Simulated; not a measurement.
¹²¹Sb nuclear quadrupole resonance in LaSbO₄

Cell: a computed structure from the Materials Project (it need not be an observed phase), taken as it stands.

Space group P2_1/c (No. 14); a = 5.4106, b = 5.0861, c = 13.6232 Å, β = 109.26°.

| site | Wyckoff | site symmetry | x | y | z |
| --- | --- | --- | --- | --- | --- |
| La | 4e | 1 | 0.3452 | 0.8033 | 0.3363 |
| Sb | 4e | 1 | 0.0817 | 0.7515 | 0.0694 |
| O9 | 4e | 1 | 0.2438 | 0.4361 | 0.0266 |
| O13 | 4e | 1 | 0.0083 | 0.6025 | 0.1874 |
| O17 | 4e | 1 | 0.8641 | 0.0720 | 0.0559 |
| O21 | 4e | 1 | 0.4138 | 0.8762 | 0.1665 |

One atom of each set is listed.

Computed with an electronic-structure code: DFT, PBE, plane waves and PAW, scalar-relativistic, 420 eV cutoff, Γ-centred 5×5×2 k-points, Fermi–Dirac smearing 0.02 eV.

¹²¹Sb: I = 5/2, Q = -543.0 mb (year-2017 value). Static lattice, zero field.

(1) At which frequencies do the ¹²¹Sb NQR lines lie?

(2) And for Sb-123 (I = 7/2, Q = -692.0 mb) on Sb?

## Answers

(1) For I = 5/2 and η = 0 the lines are 3|C_Q|/20 and twice that; η pulls their ratio below 2. At large η the states mix, and weaker lines appear at sums of the main ones; lines under 5 % of the strongest are left out.

| site | atoms | V_zz (10²¹ V/m²) | C_Q (MHz) | η | line frequencies (MHz) |
| --- | --- | --- | --- | --- | --- |
| Sb | 4 | 3.57 | -46.9 | 0.84 | 11.1, 12.7, 23.9 |

(2) C_Q scales with Q to -59.7 MHz, with lines at 7.81, 10.1, 11.8 MHz.

At this cell the principal stresses reach 5 GPa in size with PBE, which can matter for small gradients. The largest force is 0.5 eV/Å, so the atoms aren't at the calculated equilibrium and relaxing them would move these values. Without spin–orbit coupling (the program notes it for Sb) the gradients can shift by some per cent, and by up to a factor of two, as the program warns. With these PAW files V_zz is typically within 2 to 3 % of all-electron values, but misses above 10 % occur on Sb.

The run behind this (24 atoms in its input) took 3 min on one thread of Intel Xeon at 2.5 GHz (Skylake/Cascade Lake), with a peak memory of 1 GiB. Command: `dft run input.yaml --threads 1 --pin off --max-ram 3072MiB --backend cpu --events-out ev --progress --plain --runs-dir out`. The host was shared, so the time is rough. The program was a development build.
